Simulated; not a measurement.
Two states of La2Co2Se2O3

```
O Se Co La
1.0
    -2.05258    2.05255    9.28977
     2.05258   -2.05255    9.28977
     2.05258    2.05255   -9.28977
O Se Co La
3 2 2 2
Direct
  0.25000 0.75000 0.50000
  0.75000 0.25000 0.50000
  0.50000 0.50000 0.00000
  0.09533 0.09533 0.00000
  0.90467 0.90467 0.00000
  0.00000 0.50000 0.50000
  0.50000 0.00000 0.50000
  0.68370 0.68370 0.00000
  0.31630 0.31630 0.00000
```

The numbers come from plane-wave PAW DFT: PBE, with U_eff = 1.97 eV on Co d (all-electron-ortho-atomic projectors), 420 eV, 6×6×6 Γ-centred k points, fermi-dirac occupations (width 0.1 eV). Nothing was relaxed.

State A: Co6 up, Co7 up (collinear spin). State B: Co6 down, Co7 up (collinear spin).

Task: Compare the two self-consistent states.

Result: State B is lower by 7.7 meV an atom at zero smearing.

| state | free energy (meV/atom) | largest moment in a small sphere (μB) | net moment (μB/cell) | gap on mesh (eV) | pressure (GPa) | largest force (eV/Å) |
| --- | --- | --- | --- | --- | --- | --- |
| A | 7.8 | 2.40 | 5.99 | 0.85 | -0.4 | 0.22 |
| B | 0.0 | 2.35 | 0.00 | 0.64 | -0.9 | 0.21 |

Origin: a database entry at a rescaled volume. Caveats: gaps of Fe, Co and Ni magnets come out low on these datasets.

Cost: of two timed runs behind this (inputs of 9 atoms), the shorter took 2.5 min of wall time and the longer 3.8 min, on 2 threads (processor not recorded). The program was a development build.
